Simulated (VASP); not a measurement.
Na3SbO3:

```
Na Sb O
1.0
    -4.72091    4.72091    4.72091
     4.72091   -4.72091    4.72091
     4.72091    4.72091   -4.72091
Na Sb O
12 4 12
Direct
  0.72279 0.00000 0.47965
  0.72279 0.47965 0.00000
  0.24314 0.52035 0.52035
  0.52035 0.24314 0.52035
  0.27721 0.75686 0.27721
  0.47965 0.00000 0.72279
  0.47965 0.72279 0.00000
  0.27721 0.27721 0.75686
  0.00000 0.47965 0.72279
  0.00000 0.72279 0.47965
  0.75686 0.27721 0.27721
  0.52035 0.52035 0.24314
  0.71026 0.71026 0.71026
  0.00000 0.28974 0.00000
  0.28974 0.00000 0.00000
  0.00000 0.00000 0.28974
  0.26018 0.77832 0.77832
  0.48186 0.00000 0.22168
  0.48186 0.22168 0.00000
  0.77832 0.77832 0.26018
  0.00000 0.48186 0.22168
  0.00000 0.22168 0.48186
  0.73982 0.51814 0.51814
  0.51814 0.51814 0.73982
  0.51814 0.73982 0.51814
  0.22168 0.48186 0.00000
  0.22168 0.00000 0.48186
  0.77832 0.26018 0.77832
```

The cell comes from a database or a generator and needn't be the stable form of this composition.

Base run:

| Property | Result |
| --- | --- |
| Program | VASP 6.6.1 |
| Functional | r2SCAN |
| Potentials or basis | VASP PAW PBE potentials, release 64 (Na_pv, Sb, O) |
| Cutoff | 520 eV |
| k mesh | 3 × 3 × 3 |
| Occupations | fermi-dirac, width 0.02 eV |
| Spin | no spin polarisation |

Its results: band gap on the k mesh 3.41 eV, indirect (least direct gap 3.47 eV); pressure 0.2 GPa; largest force 0.061 eV/Å.

The run is repeated on the same cell with these changes: functional from r2SCAN to PBE; further incar settings from LREAL = Auto; ALGO = Normal; EDIFF = 1e-08; NBANDS = 108 to LREAL = Auto; ALGO = Fast; EDIFF = 1e-08; NBANDS = 108. What comes out?

Band gap on the k mesh 3.13 eV, indirect (least direct gap 3.20 eV); pressure 3.7 GPa; largest force 0.724 eV/Å.

Caveats: spin-orbit coupling is left out, which moves the levels of the heavy elements; an odd mesh through Γ misses points on the zone boundary, where band edges often lie; the PAW data sets were made with another functional, which shifts forces and pressure a little (some runs).

Timing: of two timed runs behind this (inputs of 28 atoms), the shorter needed 10 min of wall time and the longer 20 min, on one MPI rank of Intel Xeon 6975P-C (Granite Rapids). Launch command: `mpirun -np 1 vasp_std > vasp.out`. The hosts were shared, so the times are rough.
